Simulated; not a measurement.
## SnAs under strains and displacements

The calculation used an electronic-structure code, DFT PBE, scalar-relativistic, plane waves, PAW.

Cutoff 420 eV; k points 12×12×12 on the computed 2-atom cell (Γ-centred); Gaussian smearing, width 0.10 eV; no spin polarisation.

Reference cell:

```
CELL_PARAMETERS angstrom
0.00000 2.84050 2.84050
2.84050 0.00000 2.84050
2.84050 2.84050 0.00000
ATOMIC_POSITIONS crystal
Sn 0.00000 0.00000 0.00000
As 0.50000 0.50000 0.50000
```

Each variant moves atoms of this cell by the vectors given, if any (Å), and then applies a symmetric strain (tensor components, Cartesian axes). The reference cell isn't relaxed at this level. Energies are per atom at zero smearing, counted from the lowest variant. Pressure is positive in compression.

1. strain (xx yy zz yz xz xy, %) 4.56 3.82 4.58 -0.09 -0.04 0.38; moves: Sn1 (-0.017, -0.002, -0.025); As2 (0.017, 0.002, 0.025)
2. strain (xx yy zz yz xz xy, %) 0.70 5.69 7.71 2.25 0.00 0.00; moves: Sn1 (0.150, 0.000, 0.000); As2 (-0.150, 0.000, 0.000)
3. strain (xx yy zz yz xz xy, %) 1.89 1.89 1.89 0.00 0.00 0.00

```tsv
result	ΔE (meV/atom)	P (GPa)	largest force (eV/Å)
A	0.0	0.52	0.00
B	18.1	-3.34	0.01
C	126.4	-0.96	1.35
```

**Question.** Which variant gave which result?

**Answer.** A is 3, B is 1, C is 2.

Cost: 3 timed runs behind this (PBE single point; inputs of 2 atoms) took 9.7 s to 2.3 min of wall time each, on one thread (processor not recorded). Launch command: `dft run input.yaml --threads 1 --pin off --max-ram 1331MiB --backend cpu --events-out ev --progress --plain --runs-dir out`. The program was a development build.
